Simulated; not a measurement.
Input and command of a plane-wave DFT calculation:

```yaml
crystal:
  lattice:
    - [3.787135316, 0.0, 0.0]
    - [0.0, 3.787135316, 0.0]
    - [0.0, 0.0, 3.787135316]
  atoms:
    - { symbol: Sr, position: [0.5, 0.5, 0.5] }
    - { symbol: Nb, position: [0.0, 0.0, 0.0] }
    - { symbol: O, position: [0.0, 0.5, 0.0] }
    - { symbol: O, position: [0.0, 0.0, 0.5] }
    - { symbol: O, position: [0.5, 0.0, 0.0] }
basis:
  ecutwfc: 420
kpoints:
  mp_grid: { grid: [10, 10, 10] }
hamiltonian:
  xc: pbe
scf:
  occupations: { method: gaussian, width: 0.1 }
output:
  forces: true
  stress: true
  eigenvalues: true
relax:
  adjacent_minimum: "off"
  f_tol: 0.008
  max_steps: 50
  cell: { stress_tol: 0.08, p_target: 60.0 }
```

```bash
dft run input.yaml --threads 1 --pin off --max-ram 2560MiB --backend cpu --events-out ev --progress --plain --runs-dir out
```

Processor: Arm Neoverse V1, 1 thread, on a host shared with other jobs.

**Question.** How long does it run, and how much memory does it take?

**Answer.** About 21 s on 1 thread of Arm Neoverse V1, on a shared host, peak memory 0.36 GiB. It solves 26 bands at 56 k points (the mesh reduced by the symmetry that the task leaves, which can be less than the crystal's) with about 1021 plane waves (on the last cell), in 22 SCF iterations over 4 ionic steps.
